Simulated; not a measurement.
YbNi2:

```
Yb Ni
1.0
     0.00000    3.54950    3.54950
     3.54950    0.00000    3.54950
     3.54950    3.54950    0.00000
Yb Ni
2 4
Cartesian
  5.3243 5.3243 5.3243
  3.5495 3.5495 3.5495
  2.6621 0.8874 2.6621
  2.6621 2.6621 0.8874
  0.8874 2.6621 2.6621
  0.8874 0.8874 0.8874
```

Base run:

| Property | Result |
| --- | --- |
| Program | unnamed code |
| Functional | LDA |
| Potentials or basis | built-in PAW |
| Cutoff | 420 eV (not typed: the program's choice for these potentials) |
| k mesh | 7 × 7 × 7 |
| Occupations | fermi-dirac, width 0.05 eV |
| Spin | collinear spin, ferromagnetic start |
| Starting moments | [1.0, 1.0, 1.0, 1.0, 1.0, 1.0] μB |

Its results: band gap on the k mesh none (metal or under the smearing width); pressure -9.8 GPa; net moment 0.00 μB per cell.

The run is repeated on the same cell with these changes: functional from LDA to PBEsol. What comes out?

Band gap on the k mesh none (metal or under the smearing width); pressure -4.7 GPa; net moment 0.00 μB per cell.

PBEsol binds less tightly than LDA, so the same cell stands under more pressure.

Caveats: spin-orbit coupling is left out, which moves the levels of the heavy elements; without U or exact exchange the f levels are misplaced, which can close gaps and shift moments and volumes; the PAW data sets come from PBE, with cores solved anew for the run's functional, which leaves a small shift of forces and pressure; the starting moments weren't kept.

Wall-clock times with 6 atoms in the input: PBEsol band structure, 62 s; LDA band structure, 75 s. They ran on 2 threads of Arm Neoverse V2. Launch command: `dft run input.yaml --threads 2 --pin off --max-ram 5632MiB --backend cpu --events-out ev --progress --plain --runs-dir out`. Each time covers all that its run computed. The hosts were shared, and the program was a development build.
